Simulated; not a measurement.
## Electric field gradients in TlF

```
CELL_PARAMETERS angstrom
-1.88550 1.88550 3.05750
1.88550 -1.88550 3.05750
1.88550 1.88550 -3.05750
ATOMIC_POSITIONS crystal
Tl 0.00000 0.00000 0.00000
F 0.50000 0.50000 0.00000
```

Atoms are numbered in the order listed.

The cell is COD entry 1542071, as deposited and not checked against the literature; nothing was relaxed.

Levels of theory: DFT, LDA, all-electron PAW with datasets made for the crystal, scalar-relativistic; DFT, LDA, PAW with the program's default frozen-core files, scalar-relativistic.

For the crystal-made all-electron datasets (AE datasets): a Γ-centred 10×10×10 k mesh, Fermi–Dirac smearing of 0.02 eV, cutoff 260 eV (chosen by the program for this cell), no spin polarisation. PAW takes a cutoff of 420 eV at this cell (files made with PBE, cores remade for this functional). The runs share mesh, smearing and spin set-up.

Spin–orbit coupling is left out, which moves gradients at and beside heavy atoms by some per cent and at worst by a factor of two.

Vzz is the principal value of largest size of the traceless field-gradient tensor, in 10²¹ V/m², and η = (Vxx − Vyy)/Vzz with |Vzz| ≥ |Vyy| ≥ |Vxx|.

| site | site symmetry | Vzz (η), AE datasets | Vzz (η), PAW |
| --- | --- | --- | --- |
| Tl1 | 4/mmm | 15.64 (η = 0.00) | 15.07 (η = 0.00) |
| F2 | 4/mmm | -0.21 (η = 0.00) | -0.21 (η = 0.00) |

The Cartesian tensor at Tl1 from AE datasets, in 10²¹ V/m²:

```
-7.82  0.00  0.00
 0.00 -7.82  0.00
 0.00  0.00 15.64
```

Cost: of two timed runs behind this (inputs of 2 atoms), the shorter needed 15 s of wall time and the longer 16 s, on one thread of Arm Neoverse V2. Launch command: `dft run input.yaml --threads 1 --pin off --max-ram 3072MiB --backend cpu --events-out ev --progress --plain --runs-dir out`. The hosts were shared with other jobs. The program was a development build.
